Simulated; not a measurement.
# Calculated Ti-47 nuclear quadrupole resonance for Ba6Y2Ti4O17

Cell: a computed structure from the Materials Project (it need not be an observed phase), taken as it stands.

Space group P6_3/mmc (No. 194); a = 6.0023, c = 30.0197 Å, γ = 120.00°.

```
site  Wyckoff  site symmetry       x       y       z
 Ba1       4f            3m.  0.3333  0.6667  0.3155
 Ba3       4f            3m.  0.3333  0.6667  0.9104
 Ba7       2a           -3m.  0.0000  0.0000  0.0000
Ba10       2b           -6m2  0.0000  0.0000  0.7500
   Y       4e            3m.  0.0000  0.0000  0.1269
Ti17       4f            3m.  0.3333  0.6667  0.7962
Ti21       4f            3m.  0.3333  0.6667  0.0547
 O25       6h            mm2  0.9632  0.4816  0.2500
 O31      12k            .m.  0.1758  0.8242  0.8303
 O43      12k            .m.  0.8318  0.1682  0.9226
 O49       4f            3m.  0.6667  0.3333  0.4956
```

One atom of each set is listed.

The numbers come from a DFT calculation (r2SCAN, plane waves and PAW, scalar-relativistic, 500 eV cutoff, Γ-centred 4×4×1 k-points, Fermi–Dirac smearing 0.02 eV).

Ti-47: I = 5/2, Q = 302.0 mb (year-2017 value). Static lattice, zero field.

Task: Predict the zero-field Ti-47 lines of each site.

Result: For I = 5/2 and η = 0 the lines are 3|C_Q|/20 and twice that; η pulls their ratio below 2.

| site | atoms | V_zz (10²¹ V/m²) | C_Q (MHz) | η | line frequencies (MHz) |
| --- | --- | --- | --- | --- | --- |
| Ti17 | 4 | -0.54 | -3.93 | 0.00 | 0.590, 1.18 |
| Ti21 | 4 | -2.99 | -21.9 | 0.00 | 3.28, 6.56 |

Task: And for ⁴⁹Ti (I = 7/2, Q = 247.0 mb) on Ti21?

Result: C_Q scales with Q to -17.9 MHz, with lines at 1.28, 2.55, 3.83 MHz.

An axis of threefold or higher order runs through Ti17 and Ti21, so V_zz lies along it and η is zero.

The largest force is 0.3 eV/Å, so the atoms aren't at the calculated equilibrium and relaxing them would move these values.

The run behind this (58 atoms in its input) took 4.6 min (wall time) on one thread of Intel Xeon Gold 6455B (Sapphire Rapids). Command: `dft run input.yaml --threads 1 --pin off --max-ram 3072MiB --backend cpu --events-out ev --progress --plain --runs-dir out`. The host was shared, and the program was a development build.
